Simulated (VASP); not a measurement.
**AlIr under changes of volume**

One of the cells (13.695 Å³/atom); the others are scaled copies at fixed shape and fractional positions:

```
Ir Al
1.0
     3.01439    0.00000    0.00000
     0.00000    3.01439    0.00000
     0.00000    0.00000    3.01439
Ir Al
1 1
Direct
  0.50000 0.50000 0.50000
  0.00000 0.00000 0.00000
```

The cell comes from a database or a generator and needn't be the stable form of this composition.

- Program: VASP 6.6.1
- Functional: PBEsol
- Potentials or basis: VASP PAW PBE potentials, release 64 (Ir, Al)
- Cutoff: 520 eV
- k mesh: 9 × 9 × 9
- Occupations: fermi-dirac, width 0.05 eV
- Spin: no spin polarisation

| volume (Å³/atom) | energy over the lowest point (meV/atom) | pressure (GPa) |
| --- | --- | --- |
| 12.621 | 33.19 | 16.3 |
| 12.890 | 11.48 | 9.8 |
| 13.158 | 0.00 | 4.0 |
| 13.695 | ? | ? |
| 13.964 | 16.59 | -9.8 |
| 14.232 | 36.18 | -13.5 |

Task: What does the run at 13.695 Å³/atom give?

Result: Energy over the lowest point 3.48 meV/atom; pressure -5.7 GPa.

Worked out: A Birch-Murnaghan fit of order 3 (a polynomial in V^(-2/3)) to the other rows has its minimum at 13.37 Å³/atom with B0 = V·E''(V) = 248 GPa and B' = 4.6. It gives 3.45 meV/atom at 13.695 Å³/atom, against the run's 3.48, and -dE/dV = -5.7 GPa, against -5.7.

Energies are extrapolated to zero smearing.

Caveats: the PAW data sets were made with another functional, which shifts forces and pressure a little.

Time and hardware: 4 timed runs behind this (PBEsol equation of state; inputs of 2 atoms) took 6.2 to 7.4 s of wall time each, on one MPI rank of Intel Xeon Platinum 8488C (Sapphire Rapids). Launch command: `mpirun -np 1 vasp_std > vasp.out`. The hosts were shared, so the times are rough.
